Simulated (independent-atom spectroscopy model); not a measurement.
Simulated survey. Each area is atoms × Dirac-Hartree-Slater cross section × dipole angular factor (unpolarised light) × TPP-2M mean free path, with flat transmission and tabulated elemental binding energies, so there are no chemical shifts. The TPP-2M gap parameter is set to 0, which shortens the paths if the solid is an insulator. Listed are full shells bound by more than 14 eV, with kinetic energy above 150 eV and area above 1 % of the strongest (a doublet is listed only if both partners pass the cuts on binding and kinetic energy, and then whole if its stronger partner passes 1 %); Auger lines and the 2s levels of N, O and F are left out, and shallow levels are bands in real solids. Conditions: photon energy 1486.7 eV, 90° between source and analyser; density 3.104 g/cm³.

Question: Every element of the compound shows at least one peak. Which elements are present, and in what ratio?

```csv
binding energy (eV),relative intensity
29.2,11.6
29.8,8.0
49.3,8.8
88.6,18.5
120.8,35.0
124.9,18.1
180.1,18.7
1217.0,100.0
1248.1,47.3
1303.0,85.5
```

In this model the signal per atom, relative to the largest, is 1.00 for the peak at 1217.0, 0.427 for the peak at 1303.0.

Answer: Mg₂Ge. Assignments: 29.2 Ge 3d5/2, 29.8 Ge 3d3/2, 49.3 Mg 2p, 88.6 Mg 2s, 120.8 Ge 3p3/2, 124.9 Ge 3p1/2, 180.1 Ge 3s, 1217.0 Ge 2p3/2, 1248.1 Ge 2p1/2, 1303.0 Mg 1s. Intensity over signal per atom gives Ge 100.0/1.00 ≈ 100, Mg 85.5/0.427 ≈ 200, in the ratio 1 : 2.
